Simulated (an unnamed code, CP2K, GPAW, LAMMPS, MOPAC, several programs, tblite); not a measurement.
## What each method gives for LiBr (P6_3mc)

A 4-atom cell of LiBr (P6_3mc) from a materials database, relaxed with r2SCAN in the unnamed code, was computed with several methods. The symmetry is P6_3mc (No. 186, hexagonal); conventional cell a = 4.157 Å, c = 6.689 Å, 25.03 Å³ an atom. Li is surrounded by 4 Br at 2.53–2.54 Å; Br is surrounded by 4 Li at 2.53–2.54 Å. Spin-unpolarised throughout; all numbers are computed.

```xyz
4
Lattice="4.1569 0.0000 0.0000 -2.0785 3.6000 0.0000 0.0000 0.0000 6.6892" Properties=species:S:1:pos:R:3 pbc="T T T"
Li    2.0785    1.2000    5.8677
Li    0.0000    2.4000    2.5231
Br    2.0785    1.2000    3.3299
Br    0.0000    2.4000    6.6745
```

Gaps and times are for a single point on this cell; volume and bulk modulus come from each method's own relaxation or energy curve at fixed shape, which is too stiff where a cell has free coordinates or axes. Times are rough, from shared hosts (Arm Neoverse V1), and each method has its own mesh and cell size. A double dagger marks a value from a curve with shape and coordinates held. A star marks a curve whose lowest point is an end point. PM6 (MOPAC), PM7 (MOPAC), GFN1-xTB (tblite), GFN2-xTB (tblite) treat a cluster of cells at its zone centre, which samples few k points: where these miss a band edge, the gap comes out too large for that reason alone. Gaps from k meshes are read at a limited set of points (mesh, symmetry points, PBE's band edges), so each method's own least gap may be somewhat smaller. Force fields have no electrons; where one was fitted to this phase, its volume and modulus reflect the fit. xTB and the PM methods were fitted mostly to molecules, and can miss a solid's gap by electronvolts. Minimal bases can be far off for gaps. GLLB-SC's gap includes the derivative discontinuity. d marks a direct gap, i an indirect one (no mark: not told apart), a dash a value that wasn't computed or didn't pass its checks.

```json
{"method": "ffield.eim (LAMMPS)", "kind": "force field", "gap (eV)": "–", "own volume (Å³/atom)": "–", "bulk modulus (GPa)": "–", "atoms computed": "4", "processor time": "–"}
{"method": "light PBE (260 eV and a coarse mesh)", "kind": "light plane-wave", "gap (eV)": "5.00 d", "own volume (Å³/atom)": "25.54‡", "bulk modulus (GPa)": "21‡", "atoms computed": "4", "processor time": "1.6 s"}
{"method": "GFN1-xTB (tblite)", "kind": "tight binding", "gap (eV)": "2.45", "own volume (Å³/atom)": "24.58‡", "bulk modulus (GPa)": "30‡", "atoms computed": "72", "processor time": "–"}
{"method": "PM7 (MOPAC)", "kind": "semi-empirical", "gap (eV)": "12.07", "own volume (Å³/atom)": "–", "bulk modulus (GPa)": "–", "atoms computed": "72", "processor time": "–"}
{"method": "PBE/single zeta (GPAW)", "kind": "small basis", "gap (eV)": "4.24 d", "own volume (Å³/atom)": "–", "bulk modulus (GPa)": "–", "atoms computed": "4", "processor time": "–"}
{"method": "GFN2-xTB (tblite)", "kind": "tight binding", "gap (eV)": "9.26", "own volume (Å³/atom)": "27.94*‡", "bulk modulus (GPa)": "20*‡", "atoms computed": "72", "processor time": "–"}
{"method": "PM6 (MOPAC)", "kind": "semi-empirical", "gap (eV)": "11.29", "own volume (Å³/atom)": "–", "bulk modulus (GPa)": "–", "atoms computed": "72", "processor time": "–"}
{"method": "PBE/SZV (CP2K)", "kind": "small basis", "gap (eV)": "4.37 d", "own volume (Å³/atom)": "–", "bulk modulus (GPa)": "–", "atoms computed": "4", "processor time": "–"}
{"method": "PBE", "kind": "semilocal", "gap (eV)": "4.98 d", "own volume (Å³/atom)": "25.65", "bulk modulus (GPa)": "19‡", "atoms computed": "4", "processor time": "12 s"}
{"method": "GLLB-SC (GPAW)", "kind": "model potential", "gap (eV)": "8.52", "own volume (Å³/atom)": "–", "bulk modulus (GPa)": "–", "atoms computed": "4", "processor time": "–"}
{"method": "PBE/DZVP (CP2K)", "kind": "small basis", "gap (eV)": "4.99 d", "own volume (Å³/atom)": "26.00‡", "bulk modulus (GPa)": "18‡", "atoms computed": "4", "processor time": "–"}
{"method": "r2SCAN", "kind": "semilocal", "gap (eV)": "5.64 d", "own volume (Å³/atom)": "25.03", "bulk modulus (GPa)": "21‡", "atoms computed": "4", "processor time": "25 s"}
```

Against r2SCAN (5.64 eV) and with closed or daggered gaps left aside, the nearest gap at the points sampled is that of light PBE (260 eV and a coarse mesh) (-0.64 eV) and the farthest that of PM7 (MOPAC) (+6.43 eV). r2SCAN is only a yardstick of convenience: semilocal gaps usually lie below measured ones, which GLLB-SC and hybrids aim to mend.

Volumes against r2SCAN's: PBE +2.5 %.

Relaxed on its own, the cell leaves this structure with ffield.eim (LAMMPS), so no volume is listed.

The runs are scalar-relativistic, without spin-orbit coupling.
